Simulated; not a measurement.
## TePt: relaxation of cell and atoms with PBE+U

Crystal: TePt.

```
CELL_PARAMETERS angstrom
1.98157 1.14406 6.66103
-1.98157 1.14406 6.66103
0.00000 -2.28812 6.66103
ATOMIC_POSITIONS crystal
Pt 0.12967 0.12967 0.12967
Pt 0.87033 0.87033 0.87033
Te 0.40200 0.40200 0.40200
Te 0.59800 0.59800 0.59800
```

```json
{
 "Program": "unnamed code",
 "Task": "relaxation of cell and atoms",
 "Functional": "PBE",
 "Potentials or basis": "built-in PAW",
 "Cutoff": "420 eV (not typed: the program's choice for these potentials)",
 "k mesh": "8 × 8 × 8",
 "Occupations": "fermi-dirac, width 0.05 eV",
 "Spin": "no spin polarisation",
 "Hubbard terms": "Pt d U = 1 eV",
 "Hubbard projectors": "ortho-atomic (the default)",
 "Double counting": "fll (the default)"
}
```

* Relaxed volume: 23.83 Å³/atom
* Relaxed cell: a = 7.195 Å, b = 7.195 Å, c = 7.195 Å, α = 32.45°, β = 32.45°, γ = 32.45°
* Space group after relaxing (to 0.05 Å): R-3m (No. 166)
* Energy gained by relaxing: 14.3 meV/atom
* Ionic steps: 5
* Pressure after relaxing: 0.0 GPa
* Largest force after relaxing: 0.008 eV/Å
* Band gap on the k mesh: none (metal or under the smearing width)

Forces in eV/Å, atoms in the order of the input:
```
Pt   0.000  0.000  0.008
Pt   0.000  0.000 -0.008
Te   0.000  0.000 -0.005
Te   0.000  0.000  0.005
```

Step by step:
| step | energy change (eV) | largest force (eV/Å) | volume (Å³) |
| --- | --- | --- | --- |
| 1 | 0.0000 | 0.3892 | 90.60 |
| 2 | -0.0557 | 0.0382 | 95.48 |
| 3 | -0.0560 | 0.0153 | 95.33 |
| 4 | -0.0561 | 0.0075 | 95.32 |
| 5 | -0.0573 | 0.0076 | 95.32 |

Final structure:
```xyz
4
Lattice="2.0101 1.1605 6.8101 -2.0101 1.1605 6.8101 0.0000 -2.3210 6.8101" Properties=species:S:1:pos:R:3 pbc="T T T"
Pt    0.0000    0.0000    2.6661
Pt    0.0000    0.0000   17.7643
Te    0.0000    0.0000    8.2434
Te    0.0000    0.0000   12.1870
```

Levels at points of the mesh, in eV from the Fermi level:
```csv
k point,band 31,band 32,band 33,band 34,band 35,band 36,band 37,band 38
"(0.00, 0.00, 0.00)",-1.88,0.68,0.68,0.68,1.20,2.65,2.65,4.60
"(0.00, 0.00, -0.50)",-2.64,-2.04,-2.00,-1.01,0.32,1.33,1.99,3.68
"(0.00, -0.50, -0.50)",-2.54,-1.94,-1.59,-1.23,-1.23,2.33,3.66,4.71
"(-0.50, -0.50, -0.50)",-1.82,-1.62,1.16,1.16,1.91,1.91,3.30,4.45
```

Eigenvalues of the final occupation matrices:
```csv
site,spin,trace,eigenvalues
site 1,1,4.52,0.80 0.80 0.97 0.97 0.97
site 2,1,4.52,0.80 0.80 0.97 0.97 0.97
```

It took 81 s on 2 threads of Arm Neoverse N1 (shared host), peak memory 0.65 GiB.

Caveat: the plane-wave basis is chosen anew once the cell has moved, so the energies of steps on either side of that aren't comparable; U without spin polarisation on a metal has little footing; the U is typed as a test and isn't derived for this compound. PBE usually gives volumes a little too large and moduli too small.
